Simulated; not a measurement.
## All-electron card of CaTl₃

```yaml
crystal:
  lattice:
    - [4.82514, 0.00000, 0.00000]
    - [0.00000, 4.82514, 0.00000]
    - [0.00000, 0.00000, 4.82514]
  atoms:
    - { symbol: Ca, position: [0.00000, 0.00000, 0.00000] }
    - { symbol: Tl, position: [0.00000, 0.50000, 0.50000] }
    - { symbol: Tl, position: [0.50000, 0.50000, 0.00000] }
    - { symbol: Tl, position: [0.50000, 0.00000, 0.50000] }
```

Atom numbers follow the list: Ca1, Tl2, Tl3, Tl4.

Structure from Materials Project entry mp-526 (possibly hypothetical), not relaxed further.

Spin–orbit coupling is left out, though it moves levels of the heavy atoms by tenths of an eV or more.

Levels of theory: DFT, PBEsol, all-electron LAPW, scalar-relativistic; DFT, PBEsol, PAW with the program's default frozen-core files, scalar-relativistic.

For LAPW: a Γ-centred 9×9×9 k mesh, Fermi–Dirac smearing of 0.05 eV, basis error target 1 meV/atom, no spin polarisation. PAW takes a cutoff of 420 eV at this cell (files made with PBE, cores remade for this functional). The runs share mesh, smearing and spin set-up. Values come from LAPW unless marked.

```json
{"Pressure at this cell": "-1.32 GPa", "Band gap": "none: with an odd electron count and no spin polarisation the bands can't all be full, a metal in this set-up (spin order or a larger cell could open a gap)", "Density of states at the Fermi level (0.2 eV bin)": "2.78 states/eV per cell", "Löwdin charges (with 0.26 e of the cell spilling out of the atomic basis, so their sizes and signs hang on that basis)": "Ca1 1.75, Tl2 -0.49 e", "Bader charges (from the PAW run)": "Ca1 +1.29, Tl2 -0.43 e", "Volume per atom": "189.5 bohr³"}
```

Time and hardware: of two timed runs behind this (inputs of 4 atoms), the shorter needed 20 s of wall time and the longer 66 s, on one thread (processor not recorded). The program was a development build.
